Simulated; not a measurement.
A run of the program is set up as follows.

Contents of input.yaml:

```yaml
crystal:
  lattice:
    - [1.4954021916, 0.8633708579, 5.2541103959]
    - [-1.4954021916, 0.8633708579, 5.2541103959]
    - [0.0, -1.7267417157, 5.2541103959]
  atoms:
    - { symbol: Cr, position: [0.0, 0.0, 0.0], spin: 3.0 }
    - { symbol: Na, position: [0.5, 0.5, 0.5] }
    - { symbol: O, position: [0.73280372, 0.73280372, 0.73280372] }
    - { symbol: O, position: [0.26719628, 0.26719628, 0.26719628] }
hamiltonian:
  xc: pbe
  pseudopotentials: { kind: paw }
magnetization:
  spin_polarized: true
kpoints:
  mp_grid: { grid: [10, 10, 10] }
scf:
  occupations: { method: gaussian, width: 0.028 }
output:
  forces: true
  stress: true
  eigenvalues: true
  write_density: true
  write_potential: true
  elf: true
  volumetric_format: npy
```

Potentials or basis: built-in PAW.

Command:

```console
$ dft run input.yaml --threads 2 --pin off --max-ram 5632MiB --backend cpu --events-out ev --progress --plain --runs-dir out
```

Question: Estimate the net moment.

Answer: 3.00 μB per cell.

Question: Predict the largest force.

Answer: 0.040 eV/Å.

Stress tensor (GPa, compression positive):
```
4.45 0.00 0.00
0.00 4.45 0.00
0.00 0.00 3.94
```

Caveat: the pressure holds a Pulay correction of +0.6 GPa for the finite cutoff; a cell with one magnetic atom can't hold antiferromagnetic order, which such compounds often take.

A run of the PBE single point behind this (4 atoms in its input) needed 9.3 s of wall time on 2 threads of Arm Neoverse V1, with a peak memory of 0.42 GiB. The host was shared, and the program was a development build.
